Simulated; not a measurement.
## SrSi: levels along high-symmetry lines

```
Sr Si
1.0
     2.41439   -5.65952    0.00000
     2.41439    5.65952    0.00000
     0.00000    0.00000    4.05582
Sr Si
2 2
Direct
  0.36129 0.63871 0.75000
  0.63871 0.36129 0.25000
  0.06371 0.93629 0.75000
  0.93629 0.06371 0.25000
```

Atoms are numbered in the order listed.

The cell is the one relaxed in the Materials Project (mp-2661), not relaxed further here; entries there can be hypothetical.

All numbers below come from an electronic-structure code, DFT, r2SCAN, all-electron LAPW, scalar-relativistic.

The runs use a Γ-centred 8×8×8 k mesh, Fermi–Dirac smearing of 0.03 eV, basis error target 1 meV/atom, no spin polarisation.

Points in fractions of the reciprocal vectors of this cell: Γ (0, 0, 0), Y (-0.5, 0.5, 0), C0 (-0.295, 0.705, 0), Σ0 (0.295, 0.295, 0), Z (0, 0, 0.5), A0 (0.295, 0.295, 0.5), E0 (-0.295, 0.705, 0.5), T (-0.5, 0.5, 0.5). The path joins them by straight lines in the order Γ–Y–C0–Σ0–Γ–Z–A0–E0–T; legs that retrace an earlier one aren't tabulated. Energies are in eV from the Fermi level.

(1) Is there a gap?

(2) List the levels between -14 and 3 eV at the symmetry points.

## Answers

(1) none: bands cross the Fermi level, a metal.

(2) 
Γ: -10.40, -5.58, -2.55, -2.41, -2.15, -0.49, 0.91, 1.11, 2.70
Y: -10.18, -6.07, -2.41, -2.23, -1.24, -0.26, -0.13, 1.77, 2.07, 2.21
C0: -9.94, -5.30, -3.89, -2.43, -1.35, -1.31, 0.74, 1.38, 1.91, 2.36
Σ0: -9.94, -5.30, -3.89, -2.43, -1.35, -1.31, 0.74, 1.38, 1.91, 2.36
Z: -8.16 (×2), -2.68 (×2), -1.74 (×2), 0.00 (×2), 2.97 (×2)
A0: -8.08 (×2), -3.01 (×2), -1.77 (×2), 0.78 (×2)
E0: -8.08 (×2), -3.01 (×2), -1.77 (×2), 0.78 (×2)
T: -8.03 (×2), -3.30 (×2), -1.46 (×2), 1.18 (×2), 2.30 (×2), 2.47 (×2)

The run behind this (4 atoms in its input) needed 79 s on one thread (processor not recorded). The program was a development build.
